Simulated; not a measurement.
All cells below were computed with r2SCAN (plane-wave PAW, no spin polarisation, atoms fixed as given).

Problem. Rank them by formation energy per atom at these unrelaxed geometries, against the elements' usual phases, most negative first.
A.
Li2ZnSb (500 eV, 5×5×5 mesh on the cell that ran, as a rule the primitive one, fermi-dirac 0.0742 eV)
```cif
data_structure
_symmetry_space_group_name_H-M 'P 1'
_symmetry_Int_Tables_number 1
_cell_length_a 4.5917
_cell_length_b 4.5001
_cell_length_c 4.4845
_cell_angle_alpha 63.293
_cell_angle_beta 60.461
_cell_angle_gamma 60.448
_cell_volume 67.48
loop_
_atom_site_label
_atom_site_type_symbol
_atom_site_fract_x
_atom_site_fract_y
_atom_site_fract_z
_atom_site_occupancy
Zn1 Zn 0.83905 0.73461 0.72026 1
Sb1 Sb 0.50229 0.46972 0.58704 1
Li1 Li 0.03732 0.02382 0.97806 1
Li2 Li 0.28752 0.24369 0.27177 1
```
B.
K2NaMoF6 (500 eV, 7×7×7 mesh on the cell that ran, as a rule the primitive one, fermi-dirac 0.0538 eV)
Space group Fm-3m (No. 225). a = 8.603 Å, b = 8.603 Å, c = 8.603 Å, α = 90.00°, β = 90.00°, γ = 90.00°
```
atom  site  symmetry       x       y       z
   K    8c      -43m  0.2500  0.7500  0.7500
  Na    4b      m-3m  0.5000  0.0000  0.0000
   F   24e      4m.m  0.2400  0.0000  0.0000
  Mo    4a      m-3m  0.0000  0.0000  0.0000
```
C.
Cs2SnBr6 (500 eV, 4×4×4 mesh on the cell that ran, as a rule the primitive one, fermi-dirac 0.1 eV)
```cif
data_structure
_symmetry_space_group_name_H-M 'Fm-3m'
_symmetry_Int_Tables_number 225
_cell_length_a 10.5593
_cell_length_b 10.5593
_cell_length_c 10.5593
_cell_angle_alpha 90.000
_cell_angle_beta 90.000
_cell_angle_gamma 90.000
_cell_volume 1177.36
loop_
_atom_site_label
_atom_site_type_symbol
_atom_site_symmetry_multiplicity
_atom_site_Wyckoff_symbol
_atom_site_fract_x
_atom_site_fract_y
_atom_site_fract_z
_atom_site_occupancy
Br1 Br 24 e 0.25465 0.00000 0.00000 1
Sn1 Sn 4 b 0.50000 0.00000 0.00000 1
Cs1 Cs 8 c 0.25000 0.75000 0.75000 1
```

Solution. B (-2.69 eV), C (-1.43 eV), A (-0.18 eV).

Origins: Li2ZnSb, a known structure type with other elements, at an estimated volume; K2NaMoF6, a database entry at a rescaled volume; Cs2SnBr6, a known structure type with other elements, at an estimated volume. Caveats for one or more cells: the k mesh is coarse if the cell is a metal; many states at the Fermi level without spin polarisation, so a magnetic state may lie lower; the Fermi level lies in a narrow band between gaps, which spin or distortion may split; correlation that this level lacks may open a gap in such a compound; no spin-orbit coupling, which can shift this gap by tenths of an eV.

Time and hardware: 3 timed runs behind this (inputs of 4 to 10 atoms) needed 48 to 85 s of wall time each, on one thread (processor not recorded). The program was a development build.
